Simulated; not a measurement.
The system is MgAl2C2.

```
CELL_PARAMETERS angstrom
3.37700 0.00000 0.00000
-1.68850 2.92457 0.00000
0.00000 0.00000 5.81700
ATOMIC_POSITIONS crystal
Al 0.66667 0.33333 0.62270
Al 0.33333 0.66667 0.37730
Mg 0.00000 0.00000 0.00000
C 0.66667 0.33333 0.26540
C 0.33333 0.66667 0.73460
```

| Property | Result |
| --- | --- |
| Program | unnamed code |
| Task | relaxation of cell and atoms |
| Functional | BLYP |
| Potentials or basis | built-in PAW |
| Cutoff | 420 eV (not typed: the program's choice for these potentials) |
| k mesh | 9 × 9 × 5 |
| Occupations | fermi-dirac, width 0.05 eV |
| Spin | no spin polarisation |

At the start: volume 11.49 Å³/atom.

**Question.** Where does the relaxation end?

**Answer.** It ends after 9 steps and the volume is 11.81 Å³/atom (+2.8 %); space group P-3m1 (No. 164, to 0.05 Å).

The path:
| step | energy change (eV) | largest force (eV/Å) | volume (Å³) |
| --- | --- | --- | --- |
| 1 | 0.0000 | 3.1246 | 57.45 |
| 2 | -0.3867 | 1.1320 | 57.97 |
| 3 | -0.4693 | 0.6427 | 59.13 |
| 4 | -0.5223 | 0.2472 | 59.18 |
| 5 | -0.5363 | 0.0364 | 58.99 |
| 6 | -0.5365 | 0.0017 | 59.02 |
| 7 | -0.5392 | 0.0014 | 59.02 |
| 8 | -0.5391 | 0.0012 | 59.05 |
| 9 | -0.5392 | 0.0012 | 59.05 |

Final structure:
```
Al Mg C
1.0
     3.40158    0.00000    0.00000
    -1.70079    2.94586    0.00000
     0.00000    0.00000    5.89300
Al Mg C
2 1 2
Cartesian
  1.7008 0.9820 3.8344
  0.0000 1.9639 2.0586
  0.0000 0.0000 0.0000
  1.7008 0.9820 1.6031
  0.0000 1.9639 4.2899
```

Caveat: the plane-wave basis is chosen anew once the cell has moved, so the energies of steps on either side of that aren't comparable; the PAW data sets come from PBE, with cores solved anew for the run's functional, which leaves a small shift of forces and pressure.

The BLYP cell relaxation behind this (5 atoms in its input) needed 15 s on 2 threads of Intel Xeon Platinum 8259CL (Skylake/Cascade Lake), with a peak memory of 0.43 GiB. Launch command: `dft run input.yaml --threads 2 --pin off --max-ram 5632MiB --backend cpu --events-out ev --progress --plain --runs-dir out`. The host was shared, so the time is rough. The program was a development build.
